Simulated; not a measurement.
K₂S (started from an entry of an open crystallographic database), relaxed with r2SCAN, was run in a PAW code under altered settings. All numbers are computed, without spin polarisation but where a row says otherwise.

```
K S
1.0
     0.00000    3.70272    3.70272
     3.70272    0.00000    3.70272
     3.70272    3.70272    0.00000
K S
2 1
Direct
  0.25000 0.25000 0.25000
  0.75000 0.75000 0.75000
  0.00000 0.00000 0.00000
```

The base run's other keys:
```yaml
kpoints:
  mp_grid: { grid: [4, 4, 4] }
hamiltonian:
  xc: hse06
scf:
  occupations: { method: fixed }
  n_extra_bands: 4
```

It takes 11 iterations with 1989 plane waves at 420 eV and 8 k points, and leaves a mean stress of +0.14 GPa. The gap over this mesh is 3.309 eV. It ran on 4 threads of Arm Neoverse N1 (shared host).

Outcomes, with energy and stress as changes against the base:

| setting | outcome | ΔF (meV/atom) | Δ mean stress (GPa) | gap on the mesh (eV) | iterations | wall time |
| --- | --- | --- | --- | --- | --- | --- |
| PBE hybrid, exx coeff 0.15, omega 0.2078 1/Å | converged | – | +0.1 | 2.931 | 11 | 15 s |
| scf.exx.singularity: none | converged | -0.2 | 0.0 | 3.309 | 11 | 16 s |
| PBE hybrid, exx coeff 1.0, omega 0.5 1/Å | converged | – | -0.7 | 4.178 | 19 | 20 s |
| PBE hybrid, exx coeff 0.5, omega 0.1 1/Å | converged | – | -0.4 | 4.957 | 16 | 18 s |
| PBE hybrid, exx coeff -0.2, omega 0.2078 1/Å | refused | – | – | – | – | 0.05 s |
| scf.convergence.dr2_threshold: 0.0001 | converged, warned | 0.0 | 0.0 | 3.309 | 11 | 16 s |

A dash marks a value that wasn't obtained or can't be compared. Stress is positive in compression. The base took 16 s.

- PBE hybrid, exx coeff 0.15, omega 0.2078 1/Å. That is 15 % exact exchange, screened with ω = 0.2078 1/Å, against HSE06's 25 % screened at 0.208 1/Å. The mean stress moves by +0.1 GPa and the gap on the mesh by -0.378 eV (to 2.931). Totals of different functionals aren't comparable.
- PBE hybrid, exx coeff 1.0, omega 0.5 1/Å. That is 100 % exact exchange, screened with ω = 0.5 1/Å, against HSE06's 25 % screened at 0.208 1/Å. The mean stress moves by -0.7 GPa and the gap on the mesh by +0.869 eV (to 4.178). Totals of different functionals aren't comparable.
- PBE hybrid, exx coeff 0.5, omega 0.1 1/Å. That is 50 % exact exchange, screened with ω = 0.1 1/Å, against HSE06's 25 % screened at 0.208 1/Å. The mean stress moves by -0.4 GPa and the gap on the mesh by +1.648 eV (to 4.957). Totals of different functionals aren't comparable. The program warns that on this mesh the truncation of the exchange isn't bounded, so part of the change can be an error of the mesh.
- PBE hybrid, exx coeff -0.2, omega 0.2078 1/Å. The input is refused before any iteration. Error: invalid value for `hamiltonian.xc.exx.coeff`: must be finite and in (0, 1]; got -0.2
- scf.convergence.dr2_threshold: 0.0001. It converges in 11 iterations, as the base does. Even so loose a threshold leaves the results unchanged here, which can't be counted on. Warned: force scf threshold loose.

Within 1 meV an atom, 0.1 GPa and 0.005 eV of the base stay: scf.exx.singularity: none; scf.convergence.dr2_threshold: 0.0001.

The meshes of the hybrids are coarse, so their gaps aren't converged to the digits shown.
